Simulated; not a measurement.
A run of the program:

The input input.yaml:

```yaml
crystal:
  lattice:
    - [2.9194, 0.0, 0.0]
    - [-1.4597, 2.5282745638, 0.0]
    - [0.0, 0.0, 4.713]
  atoms:
    - { symbol: Ti, position: [0.3333333333, 0.6666666667, 0.72126] }
    - { symbol: Ti, position: [0.6666666667, 0.3333333333, 0.27874] }
    - { symbol: O, position: [0.0, 0.0, 0.0] }
kpoints:
  mp_grid: { grid: [10, 10, 6] }
scf:
  occupations: { method: fermi_dirac, width: 0.05 }
hamiltonian:
  xc: pbesol
  pseudopotentials: { kind: all_electron, lapw: { basis_error: 0.002 } }
  hubbard:
    sites: [{ species: Ti, l: d, u_eff: 8 }]
    double_counting: fll
    projectors: ortho-atomic
output:
  forces: true
  stress: true
  eigenvalues: true
  dos: { projected: false, de: 0.1, e_range: [-10, 10] }
  hubbard: {}
```

Potentials or basis: all-electron LAPW, scalar-relativistic.

Command:

```console
$ dft run input.yaml --threads 2 --pin off --max-ram 8192MiB --backend cpu --events-out ev --progress --plain --runs-dir out
```

Hardware: 2 threads of Arm Neoverse V2, with other jobs on the host.

**Question.** Estimate the wall time of this run.

**Answer.** Wall time 82 s on 2 threads of Arm Neoverse V2 (shared host), peak memory 0.59 GiB. Counts: scf iterations 43, plane waves 451, k points 72, bands 27.
